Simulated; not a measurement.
# CdGa2Se4: properties at the relaxed cell, part 3 of 4

This session takes CdGa2Se4 and sets out to compute bands, density of states and charges and repeat the electronic structure at other levels of theory.

DFT PBE, scalar-relativistic, plane waves, PAW. Steps at another level of theory say so in their titles or inputs.

### 5 Eigenvalues a small step from each edge (r2SCAN)

Input file input.yaml:

```yaml
crystal:
  lattice:
    - [-2.9338198962, 2.9338198962, 5.4896787701]
    - [2.9338198962, -2.9338198962, 5.4896787701]
    - [2.9338198962, 2.9338198962, -5.4896787701]
  atoms:
    - { symbol: Cd, position: [0.0, 0.0, 0.0] }
    - { symbol: Ga, position: [0.75, 0.25, 0.5] }
    - { symbol: Ga, position: [0.5, 0.5, 0.0] }
    - { symbol: Se, position: [0.3994593649, 0.4103513832, 0.5341284913] }
    - { symbol: Se, position: [0.5896486168, 0.1237771081, -0.0108920183] }
    - { symbol: Se, position: [0.8762228919, 0.8653308736, 0.4658715088] }
    - { symbol: Se, position: [0.1346691264, 0.6005406351, 1.0108920183] }
basis:
  ecutwfc: 500
kpoints:
  mp_grid: { grid: [8, 8, 8] }
hamiltonian:
  xc: r2scan
scf:
  occupations: { method: gaussian, width: 0.02 }
output:
  forces: false
  stress: false
  eigenvalues: true
  eigenstates:
    kpoints:
      - [0.0, 0.0, 0.0]
      - [-0.009338639, 0.009338639, 0.009338639]
      - [0.009338639, -0.009338639, -0.009338639]
      - [0.009338639, -0.009338639, 0.009338639]
      - [-0.009338639, 0.009338639, -0.009338639]
      - [0.01747419, 0.01747419, -0.01747419]
      - [-0.01747419, -0.01747419, 0.01747419]
      - [0.0, 0.0, 0.01320683]
      - [0.0, 0.0, -0.01320683]
      - [0.005752704, 0.018959533, -0.005752704]
      - [-0.005752704, -0.018959533, 0.005752704]
      - [0.018959533, 0.005752704, -0.005752704]
      - [-0.018959533, -0.005752704, 0.005752704]
      - [0.010088728, 0.010088728, 0.000694603]
      - [-0.010088728, -0.010088728, -0.000694603]
      - [0.0, 0.0, 0.0]
      - [-0.009338639, 0.009338639, 0.009338639]
      - [0.009338639, -0.009338639, -0.009338639]
      - [0.009338639, -0.009338639, 0.009338639]
      - [-0.009338639, 0.009338639, -0.009338639]
      - [0.01747419, 0.01747419, -0.01747419]
      - [-0.01747419, -0.01747419, 0.01747419]
      - [0.0, 0.0, 0.01320683]
      - [0.0, 0.0, -0.01320683]
      - [0.005752704, 0.018959533, -0.005752704]
      - [-0.005752704, -0.018959533, 0.005752704]
      - [0.018959533, 0.005752704, -0.005752704]
      - [-0.018959533, -0.005752704, 0.005752704]
      - [0.010088728, 0.010088728, 0.000694603]
      - [-0.010088728, -0.010088728, -0.000694603]
    e_range: [-3.30293, 3.30293]
checkpoint:
  read: start.run
  write: ck
  compress: false
  write_wavefunctions: false
  write_every: 100000
```

Run with:

```sh
$ dft run input.yaml --threads 2 --pin off --max-ram 5120MiB --backend cpu --events-out ev --progress --plain --runs-dir out
```

The program printed:

```text
Warning: RAYON_NUM_THREADS=2 ignored (pool sized by the plan → 2); use --threads N
Engine: dft, aarch64-unknown-linux-gnu
Pseudopotentials: kind: paw
Pseudopotential: Cd, paw, valence charge 20, recommended cutoff 500 eV (meta_gga), Cd.paw
Pseudopotential: Ga, paw, valence charge 13, recommended cutoff 500 eV (meta_gga), Ga.paw
Pseudopotential: Se, paw, valence charge 16, recommended cutoff 500 eV (meta_gga), Se.paw
Functional definition: r2SCAN
  parameter k0 = 0.174
  parameter k1 = 0.065
  parameter a1 = 4.9479
  exchange = r2scan_x(k0 = k0, k1 = k1, a1 = a1)
  correlation = r2scan_c
Crystal: 7 atoms, lattice volume = 189.005 Å³
Basis set: ecut = 500 eV, 4821 PW (Γ), exchange–correlation on 216×216×216 points (64 copies of the dense FFT grid, shifted against one another)
Bands: 66, of which v1, the nominal top of the filled ones, is band 55 counted from 1 (54 counted from 0)
Symmetry: 4 space group operations
Space group: I-4 (ITA 82), of the structure as read, at distance tolerance 5.7e-5 Å
k-points: 78 of 512 (time reversal used)
Non-local potential: Cd, projectors of the file, l = 0: 3, l = 1: 2, l = 2: 2, l = 3: 1
Non-local potential: Ga, projectors of the file, l = 0: 2, l = 1: 2, l = 2: 3, l = 3: 1
Non-local potential: Se, projectors of the file, l = 0: 2, l = 1: 2, l = 2: 3, l = 3: 1
PAW form: soft (Blöchl's): semilocal exchange-correlation on the pseudo side does not see the compensation charge
PAW frozen core: Cd, regenerated for the run's functional (the file was generated under x = pbe(κ = 0.804, μ = 0.2195149727645171), c = pbe(β = 0.06672455060314922))
PAW frozen core: Ga, regenerated for the run's functional (the file was generated under x = pbe(κ = 0.804, μ = 0.2195149727645171), c = pbe(β = 0.06672455060314922))
PAW frozen core: Se, regenerated for the run's functional (the file was generated under x = pbe(κ = 0.804, μ = 0.2195149727645171), c = pbe(β = 0.06672455060314922))
PAW one-centre angular grid: Cd, 590 points (default); XC on 160 Gauss nodes
PAW one-centre angular grid: Ga, 590 points (default); XC on 160 Gauss nodes
PAW one-centre angular grid: Se, 590 points (default); XC on 160 Gauss nodes
Initial density: read from a saved state, or passed on in memory by an earlier SCF of this step, an earlier step, the calling program or the single point that the run made first
Stability of the state it starts from, as read at its close in the unpolarized treatment: not read negative (Ritz values of 1 − χ₀K, real part plus size of imaginary part, from 0.98 to 1.1, by its mixing steps under the symmetry group of the SCF that read it)
Initial wavefunctions: pseudopotential atomic-orbital guess
Functional: x = r2scan, c = r2scan; τ floored in thin density (d = 2e-4 eV/Å³)
iter 1 solved again at ethr=1.17e-7 eV; its pass at ethr=3.10e-3 eV (dr2=1.29e-4 eV) is discarded
SCF iter   1: F=—  HF=-37766.431036 eV  |F-HF|=—  |Δ(HF+E_count)|=         —  Δρ=2.47e-6  dr2=1.15e-8  dr2_τ=3.19e-10  ethr=1.17e-7  ⟨swp⟩=3.0  Hψ=32749  notcnv=0
eigensolver tolerance schedule: the retry pair's looser diagonalisation over-reported the residual by 11261.04 of it (diagonalisation noise at 0.74 of the residual, at the tolerance the schedule requests for it); recorded, not acted on — ethr = c·dr2/N_el stays at c = 1.0e-1
preconditioner: auto → Resta (q_TF=auto, 2.493 Å⁻¹)  ε∞=3.3  [insulator: Δε(μ)=1.803 eV  Ē_g=14.102 eV  σ=0.020 eV  W_gap=1.00  n_scr=60 (ndim 8)  ℏωp=21.3 eV  f_vac=0.145  D(μ)=0.00/eV (n_scr^D=0)  ε∞_Penn≈3.3]
SCF iter   2: F=—  HF=-37766.430990 eV  |F-HF|=—  |Δ(HF+E_count)|=   4.57e-5  Δρ=1.48e-6  dr2=5.04e-9  dr2_τ=1.09e-10  ethr=1.04e-11  ⟨swp⟩=5.2  Hψ=16459  notcnv=0
SCF iter   3: F=-37766.430990 eV  HF=-37766.430990 eV  |F-HF|=4.00e-10  |Δ(HF+E_count)|=   4.59e-9  Δρ=5.87e-7  dr2=8.62e-10  dr2_τ=3.92e-11  ethr=4.58e-12  ⟨swp⟩=1.0  Hψ=13026  notcnv=0
SCF 1 converged in 3 iterations: F = -37766.430990 eV  dr2 = 8.62e-10
NSCF: frozen V_eff on 30 k-points
SCF converged after 3 iterations
Free energy (F): -37766.430990 eV
Harris-Foulkes:  -37766.430990 eV  (|F-HF|=4.00e-10)
Internal energy: -37766.430990 eV  (E = F + TS)
E sigma→0 (E₀):  -37766.430990 eV
Fermi energy:    6.680159 eV
--- Per-component energies (eV) ---
  E_band       = -2381.108587
  E_kinetic    = 1205.884796
  E_local      = -18649.957328  (includes V_loc(G=0)·N_el)
  E_nonlocal   = -1488.912395
  E_hartree    = 8941.786349
  E_xc         = -683.020284
  E_vxc        = -783.418875  (∫ρ·V_xc dr)
  E_paw        = -15818.966319  (= ΣΔE_a)
  E_vpaw       = -592.493546  (= ΣTr[D̂ρ^β])
  E_aug_tail   = -0.000908  (compensation charges beyond the density's cutoff)
  E_vtau       = 44.216087  (kinetic-family band-sum trace: ∫τ·v_τ [+ j·A + Jᵃ·Aᵃ] dr)
  E_ewald      = -11264.314909
  E_core_change = -8.929991  (= ΣΔE_core)
  E_smearing   = -0.000000  (= −TS)
  E_closure    = -0.000000  (closes the sum)
  Σ components = -37766.430990   (vs F -37766.430990, Δ=0.00e0)
--- Band table (eV; the first three rows and the last of 78) ---
  k-point 0: bands = ["-98.5335", "-58.7074", "-58.6837", "-58.6837", "-41.6100", "-41.6099", "-41.6099", "-41.6098", "-41.6092", "-41.6091", "-41.6088", "-41.6088", "-41.5483", "-41.5482", "-41.5482", "-41.5481", "-41.5156", "-41.5155", "-41.5154", "-41.5154", "-41.5034", "-41.5033", "-41.5033", "-41.5033", "-9.0670", "-9.0525", "-9.0525", "-8.9257", "-8.9134", "-8.9134", "-8.8731", "-8.8712", "-8.8540", "-8.8503", "-7.6131", "-6.2030", "-6.2030", "-6.1082", "-1.9937", "-1.9620", "-1.9470", "-1.9470", "-1.9267", "-0.5884", "1.1219", "2.6303", "2.7587", "2.7587", "2.9237", "3.6105", "4.2326", "4.2326", "5.7054", "5.7786", "5.7786", "7.5815", "9.2065", "9.3317", "10.9099", "11.4275", "11.4275", "11.9471", "12.1511", "12.1511", "13.8998", "14.3924"]
  k-point 1: bands = ["-98.5335", "-58.7074", "-58.6837", "-58.6837", "-41.6100", "-41.6099", "-41.6099", "-41.6098", "-41.6091", "-41.6090", "-41.6088", "-41.6088", "-41.5483", "-41.5482", "-41.5482", "-41.5481", "-41.5156", "-41.5155", "-41.5154", "-41.5154", "-41.5034", "-41.5033", "-41.5033", "-41.5033", "-9.0718", "-9.0505", "-9.0480", "-8.9272", "-8.9215", "-8.9133", "-8.8712", "-8.8706", "-8.8538", "-8.8506", "-7.5407", "-6.2594", "-6.2388", "-6.1116", "-1.9894", "-1.9772", "-1.9573", "-1.9479", "-1.9213", "-0.5337", "1.0525", "2.5299", "2.6218", "2.9975", "3.1688", "3.5462", "4.2706", "4.4015", "5.1475", "5.5747", "5.7443", "8.1897", "9.2822", "9.7973", "10.5082", "11.3424", "11.6658", "11.9496", "12.1563", "12.2479", "13.6650", "14.1502"]
  k-point 2: bands = ["-98.5335", "-58.7074", "-58.6837", "-58.6837", "-41.6100", "-41.6099", "-41.6099", "-41.6098", "-41.6091", "-41.6090", "-41.6089", "-41.6089", "-41.5483", "-41.5482", "-41.5482", "-41.5481", "-41.5156", "-41.5155", "-41.5155", "-41.5154", "-41.5034", "-41.5033", "-41.5033", "-41.5033", "-9.0803", "-9.0464", "-9.0370", "-8.9437", "-8.9279", "-8.9131", "-8.8695", "-8.8677", "-8.8535", "-8.8516", "-7.3427", "-6.3960", "-6.3136", "-6.1476", "-2.0275", "-1.9669", "-1.9560", "-1.9508", "-1.9151", "-0.4091", "0.7822", "2.3507", "2.6325", "3.1867", "3.5859", "3.6700", "4.3003", "4.5681", "4.8673", "5.2343", "5.6405", "8.8787", "9.3198", "9.8882", "10.7256", "11.3238", "11.6301", "11.9538", "12.3452", "12.5844", "13.2029", "14.0947"]
  k-point 77: bands = ["-98.5335", "-58.7074", "-58.6837", "-58.6837", "-41.6100", "-41.6099", "-41.6099", "-41.6099", "-41.6091", "-41.6091", "-41.6088", "-41.6088", "-41.5483", "-41.5482", "-41.5482", "-41.5481", "-41.5157", "-41.5155", "-41.5154", "-41.5154", "-41.5035", "-41.5033", "-41.5033", "-41.5032", "-9.0555", "-9.0555", "-9.0363", "-8.9854", "-8.9070", "-8.9070", "-8.8745", "-8.8673", "-8.8540", "-8.8499", "-7.0333", "-6.8328", "-6.2209", "-6.2209", "-2.0869", "-1.9820", "-1.9820", "-1.9601", "-1.9374", "0.1909", "0.4286", "2.6203", "3.2838", "3.2838", "3.5461", "4.3013", "4.4390", "4.5649", "4.5649", "5.0817", "5.0817", "8.7754", "8.8616", "9.3391", "9.3391", "9.8400", "10.2006", "11.0832", "12.7599", "13.6671", "13.6671", "14.2655"]
```

Run time: 1.9 min. Hardware: 2 threads of Arm Neoverse V1, shared host; peak memory 1.5 GiB.

The search puts the valence top at k = (0.000, 0.000, 0.000) and the conduction bottom at (0.000, 0.000, 0.000), 1.80 eV apart.

Curvature masses (electron masses; step 0.02 1/Å; n/a where the band is flat or the point is no extremum):

| carrier | band | x | y | z | [110] | [101] | [011] | [111] |
| --- | --- | --- | --- | --- | --- | --- | --- | --- |
| hole | 55 | 1.20 | 1.20 | 0.74 | 4.60 | 0.92 | 0.92 | 1.68 |
| hole | 54 | 0.17 | 0.17 | 0.74 | 0.15 | 0.29 | 0.29 | 0.21 |
| electron | 56 | 0.15 | 0.15 | 0.20 | 0.15 | 0.17 | 0.17 | 0.16 |

Spin-orbit coupling is left out. With atoms this heavy it splits and remixes the bands at the edges, so these masses, of holes above all, would change.

(Part 3 of 4 ends here.)
